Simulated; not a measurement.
## PtS2: equation of state with r2SCAN

Crystal: PtS2.

```
Pt S
1.0
     3.54320    0.00000    0.00000
    -1.77160    3.06850    0.00000
     0.00000    0.00000    5.03880
Pt S
1 2
Direct
  0.00000 0.00000 0.00000
  0.66667 0.33333 0.77300
  0.33333 0.66667 0.22700
```

```json
{
 "Program": "unnamed code",
 "Task": "equation of state",
 "Functional": "r2SCAN",
 "Potentials or basis": "built-in PAW",
 "Cutoff": "500 eV",
 "Density cutoff": "2000 eV",
 "k mesh": "9 × 9 × 5",
 "Occupations": "fermi-dirac, width 0.05 eV",
 "Spin": "no spin polarisation"
}
```

| Quantity | Value |
| --- | --- |
| Equilibrium volume | 19.38 Å³/atom (rough: see the caveat) |
| Bulk modulus at fixed shape and positions | 135 GPa (rough) |

Energy against volume, from the lowest point:
| volume (Å³/atom) | energy (meV/atom) |
| --- | --- |
| 17.165 | 135.19 |
| 17.531 | 90.62 |
| 17.896 | 56.15 |
| 18.261 | 30.74 |
| 18.626 | 13.47 |
| 18.992 | 3.47 |
| 19.357 | 0.00 |

All runs of the series together: 26 s on 2 threads of Arm Neoverse V2, on a shared host.

Caveat: the minimum lies near or beyond the end of the volumes run; the cell was scaled at fixed shape and fractional positions, which overstates the stiffness of a crystal with free parameters, most of all of layers and chains; the PAW data sets were made with another functional, which shifts forces and pressure a little. The run has no spin-orbit coupling, so splittings on Pt are missing.
